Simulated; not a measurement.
A first try at a relaxation of cell and ions of GaN, space group P6_3mc, using the program, Python API.

`gan.py`:
```python
# -*- coding: utf-8 -*-
import logging
import sys

import dft as az
import numpy as np
from pymatgen.core import Structure
from pymatgen.symmetry.analyzer import SpacegroupAnalyzer

logging.basicConfig(stream=sys.stdout, format="%(levelname)s %(message)s")
logger = logging.getLogger("gan")
logger.setLevel(logging.INFO)

params = {
    "smearing": "fixed",
    "xc": "pbe",
}

def edges_and_angles(cell):
    cell = np.asarray(cell)
    a, b, c = np.linalg.norm(cell, axis=1)
    cosines = cell[1] @ cell[2] / (b * c), cell[0] @ cell[2] / (a * c), cell[0] @ cell[1] / (a * b)
    return (a, b, c, *np.degrees(np.arccos(cosines)))

cell = (
    az.Lattice.of((3.18, 0.0, 0.0), (-1.59, 2.753961, 0.0), (0.0, 0.0, 5.166))
    .atom("Ga", (1 / 3, 2 / 3, 0.0))
    .atom("Ga", (2 / 3, 1 / 3, 0.5))
    .atom("N", (1 / 3, 2 / 3, 0.375))
    .atom("N", (2 / 3, 1 / 3, 0.875))
)

calc = cell.calculation()
calc = calc.basis(34 * az.Ry)
calc = calc.pseudopotentials("paw")
calc = calc.occupations(params["smearing"])
calc = calc.functional(params["xc"])
calc = calc.relax(max_steps=30, cell=True)
calc = calc.band_table()
steps = []


def collect(event):
    if event["event"] == "relax_step":
        steps.append(event["data"])


out = calc.session().plan().execute(on_event=collect)
data = out.report
for s in steps:
    flag = "" if s["accepted"] else "  (rejected)"
    logger.info("step %2d  E = %.5f eV  largest force component = %.4f eV/A%s" % (s["step"], s["lagrangian_ev"], s["allowed_force_max_ev_ang"], flag))

first, last = steps[0], steps[-1]
symbols = [site.symbol for site in out.lattice.sites]
logger.info(f"energy gained {first['lagrangian_ev'] - last['lagrangian_ev']:.4f} eV in {len(steps) - 1} steps")
for label, vectors in (("before", first["cell_ang"]), ("after", out.lattice.cell_ang)):
    print(label, "a b c (A) {:.4f} {:.4f} {:.4f}  angles {:.2f} {:.2f} {:.2f}".format(*edges_and_angles(vectors)), f" V = {abs(np.linalg.det(vectors)):.3f} A^3")
print("final stress xx yy zz (GPa, compression positive):", np.round(np.diag(data["stress_gpa"]), 3) + 0.0)

logger.info("relaxed fractional positions")
for site in out.lattice.sites:
    print(f"  {site.symbol:2s}", " ".join(f"{v % 1:8.5f}" for v in np.round(site.position_frac, 5)))

change = np.array(last["positions_ang"]) @ np.linalg.inv(last["cell_ang"]) - np.array(first["positions_ang"]) @ np.linalg.inv(first["cell_ang"])
moved = np.linalg.norm(change @ np.array(last["cell_ang"]), axis=1)
print("displacement within the cell, strain taken out (A):", " ".join(f"{s}:{d:.3f}" for s, d in zip(symbols, moved)))

n_atoms = len(data["lattice"]["sites"])
print("F =", round(data["free_energy_ev"], 4), "eV for", n_atoms, "atoms")
print("E(sigma -> 0) =", round(data["energy_sigma0_ev"], 4), "eV, TS =", round(data["entropy_ts_ev"], 5), "eV")
print("closed by", data["closed_by"], "after", data["n_iterations"], "iterations")

fermi = data["fermi_energy_ev"]
logger.info("levels less the Fermi level (eV) at the first k-points")
for k, levels in list(zip(data["kpoints_frac"], data["eigenvalues_ev"]))[:4]:
    logger.info("k = ({:.3f}, {:.3f}, {:.3f})".format(*k))
    print("   ", " ".join(f"{e - fermi:.3f}" for e in levels))

final = Structure(out.lattice.cell_ang, [s.symbol for s in out.lattice.sites], [s.position_frac for s in out.lattice.sites])
analyser = SpacegroupAnalyzer(final, symprec=0.01)
standard = analyser.get_conventional_standard_structure()
print(analyser.get_crystal_system(), analyser.get_space_group_symbol(), len(standard), "atoms in the conventional cell")
print("a b c (A):", [round(x, 4) for x in standard.lattice.abc], " angles:", [round(x, 2) for x in standard.lattice.angles])
logger.info(f"mass density {float(final.density):.3f} g/cm^3")
```

```console
$ python gan.py
Traceback (most recent call last):
  File "gan.py", line 48, in <module>
    out = calc.session().plan().execute(on_event=collect)
          ~~~~~~~~~~~~^^
  ...
dft.errors.InputError: no k-points: add .kpoints(mesh), or .kpoints with spacing=, density= or length=, or points= for k-points listed one by one  [kpoints.mp_grid]
```
(Library frames cut from the traceback.)

Why does it end like this?

The fault: the k-points aren't stated. The correction:

```diff
--- before
+++ after
@@ -16,2 +16,3 @@
     "xc": "pbe",
+    "kgrid": (6, 6, 3),
 }
@@ -37,2 +38,3 @@
 calc = calc.functional(params["xc"])
+calc = calc.kpoints(*params["kgrid"])
 calc = calc.relax(max_steps=30, cell=True)
```

After the fix:

```console
$ python gan.py
INFO step  1  E = -8335.80062 eV  largest force component = 0.1363 eV/A
INFO step  2  E = -8335.83265 eV  largest force component = 0.0973 eV/A
INFO step  3  E = -8335.83929 eV  largest force component = 0.0446 eV/A
INFO step  4  E = -8335.83947 eV  largest force component = 0.0066 eV/A
INFO step  5  E = -8335.84112 eV  largest force component = 0.0065 eV/A
INFO step  6  E = -8335.84111 eV  largest force component = 0.0000 eV/A
INFO step  7  E = -8335.84112 eV  largest force component = 0.0000 eV/A
INFO energy gained 0.0405 eV in 6 steps
before a b c (A) 3.1800 3.1800 5.1660  angles 90.00 90.00 120.00  V = 45.242 A^3
after a b c (A) 3.2182 3.2182 5.2421  angles 90.00 90.00 120.00  V = 47.018 A^3
final stress xx yy zz (GPa, compression positive): [0.001 0.001 0.001]
INFO relaxed fractional positions
  Ga  0.33333  0.66667  0.99914
  Ga  0.66667  0.33333  0.49914
  N   0.33333  0.66667  0.37586
  N   0.66667  0.33333  0.87586
displacement within the cell, strain taken out (A): Ga:0.005 Ga:0.005 N:0.005 N:0.005
F = -8335.8411 eV for 4 atoms
E(sigma -> 0) = -8335.8411 eV, TS = 0.0 eV
closed by deck_thresholds after 4 iterations
INFO levels less the Fermi level (eV) at the first k-points
INFO k = (0.000, 0.000, 0.000)
    -15.736 -14.935 -13.470 -13.456 -13.456 -13.401 -13.401 -13.228 -13.228 -13.139 -13.139 -11.880 -6.864 -0.996 -0.996 -0.036 -0.000 0.000 1.713 4.066 9.023 9.733
INFO k = (0.000, 0.000, 0.333)
    -15.463 -15.047 -13.449 -13.449 -13.421 -13.421 -13.345 -13.199 -13.199 -13.155 -13.155 -12.662 -5.242 -2.278 -0.757 -0.757 -0.259 -0.259 3.413 4.208 8.440 8.871
INFO k = (0.000, 0.167, 0.000)
    -15.501 -14.883 -13.442 -13.425 -13.379 -13.354 -13.345 -13.247 -13.227 -13.170 -13.133 -11.701 -6.492 -2.646 -1.735 -1.486 -0.309 -0.234 3.258 5.339 8.030 8.784
INFO k = (0.000, 0.167, 0.333)
    -15.273 -14.958 -13.428 -13.412 -13.396 -13.377 -13.291 -13.211 -13.200 -13.153 -13.114 -12.436 -5.110 -2.929 -2.114 -1.196 -0.956 -0.573 4.217 5.378 7.560 8.120
hexagonal P6_3mc 4 atoms in the conventional cell
a b c (A): [3.2182, 3.2182, 5.2421]  angles: [90.0, 90.0, 120.0]
INFO mass density 5.914 g/cm^3
```

What to keep in mind:
- Total energies depend on the potentials; only differences at equal settings carry meaning. A total without «per atom» is that of the cell as typed.
- Under fixed occupations the level called the Fermi level is the highest filled one on the SCF mesh; off the mesh a filled band can lie a little above it.
- Energies along a relaxation are free energies. Rows at an unchanged volume are solved on a plane-wave basis chosen afresh for that cell, so the energy jumps there and such rows are no steps of the walk.
- Of the deposited cell: the entry's cell lengths or inner coordinates differ somewhat from later room-temperature determinations.
- The structure is a deposited one; some such entries were measured under pressure or heat, so a shift against it needn't be the functional's error alone.
- Levels are Kohn-Sham eigenvalues on this mesh, without spin-orbit coupling.
- The whole script took 11 s on 1 thread of Arm Neoverse V2, on a shared host, peak memory 0.43 GiB.

(A comment or docstring line of the script was reworded after the run, the code is as it ran; lines on the test bed's own set-up are left out of the output.)
